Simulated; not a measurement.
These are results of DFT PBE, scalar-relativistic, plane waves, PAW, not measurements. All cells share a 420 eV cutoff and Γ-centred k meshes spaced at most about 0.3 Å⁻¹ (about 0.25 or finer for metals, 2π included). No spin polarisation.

Each guess is relaxed in cell and atoms at zero pressure, on a coarse mesh first where it starts far from rest and then on a converged one. The steps can't lower the symmetry of the start, but it can rise. Energies are static (0 K, no zero-point motion).

This guess for Si3N4 isn't its lowest structure:

```cif
data_structure
_symmetry_space_group_name_H-M 'Pm-3m'
_symmetry_Int_Tables_number 221
_cell_length_a 4.1253
_cell_length_b 4.1253
_cell_length_c 4.1253
_cell_angle_alpha 90.000
_cell_angle_beta 90.000
_cell_angle_gamma 90.000
_cell_volume 70.21
loop_
_atom_site_label
_atom_site_type_symbol
_atom_site_symmetry_multiplicity
_atom_site_Wyckoff_symbol
_atom_site_fract_x
_atom_site_fract_y
_atom_site_fract_z
_atom_site_occupancy
Si1 Si 3 c 0.50000 0.50000 0.00000 1
N1 N 1 b 0.50000 0.50000 0.50000 1
N2 N 3 d 0.50000 0.00000 0.00000 1
```

Question: Where does the relaxation end?

Answer: Pm-3m at 10.0 Å³/atom → Pm-3m at 8.0 Å³/atom. Conventional cell: a = 3.830 Å. Si has 6 N at 1.91 Å; around N on a site of symmetry m-3m lie 6 Si at 1.91 Å; around N on a site of symmetry 4/mmm lie 4 Si at 1.91 Å.

Space group Pm-3m (No. 221). a = 3.830 Å, b = 3.830 Å, c = 3.830 Å, α = 90.00°, β = 90.00°, γ = 90.00°
```
atom  site  symmetry       x       y       z
  Si    3c    4/mm.m  0.5000  0.5000  0.0000
   N    1b      m-3m  0.5000  0.5000  0.5000
   N    3d    4/mm.m  0.5000  0.0000  0.0000
```

Question: Compare it with the lowest Si3N4 structure at this level.

Answer: It lies 1.07 eV/atom above the lowest of the 11 forms computed, a structure that the Crystallography Open Database (COD) lists. Space group P6_3/m (No. 176), hexagonal, a = 7.663 Å, c = 2.927 Å. Si has 4 N at 1.74–1.75 Å; around N on a site of symmetry m lie 3 Si at 1.75 Å; around N on a site of symmetry -6 lie 3 Si at 1.74 Å. That form has 10.6 Å³/atom and a gap of 4.27 eV on its mesh; the guess's end has none. Counting N atoms around Si (those within 1.25 times the shortest such distance or 1.15 times the sum of covalent radii, 1.27 where that leaves under three), the guess's end has Si 6 and the lowest form has Si 4.

Kohn–Sham gaps at this level usually fall short of measured ones. The zero gap of Pm-3m may come from the functional, which often closes small gaps. Some structure types and database cells were kept out of the candidates from the start, so a known form may be missing.

The relaxation contracts the cell but keeps its motif, a rocksalt arrangement with a quarter of the cation sites empty in an ordered pattern. The lowest form has the structure of β-Si3N4, as expected for this compound. Its large energy advantage fits the preference of silicon for strong, directional bonds to four nitrogens, with nitrogen in near-planar threefold sites. In the cubic form silicon spreads its bonding over six longer contacts of 1.91 Å, and nitrogen is forced into square-planar and octahedral sites that suit covalent bonding poorly.

Both forms have the same charge-balanced composition, so the missing gap doesn't come from an electron surplus or deficit. It probably reflects nitrogen p states that point into the empty cation sites, lie high for want of a bonding partner, and meet a conduction band lowered by the dense packing.

The smaller volume means that pressure would favour the cubic form over the β structure, but this doesn't show that it could displace the known high-pressure spinel, which keeps part of its silicon tetrahedral.
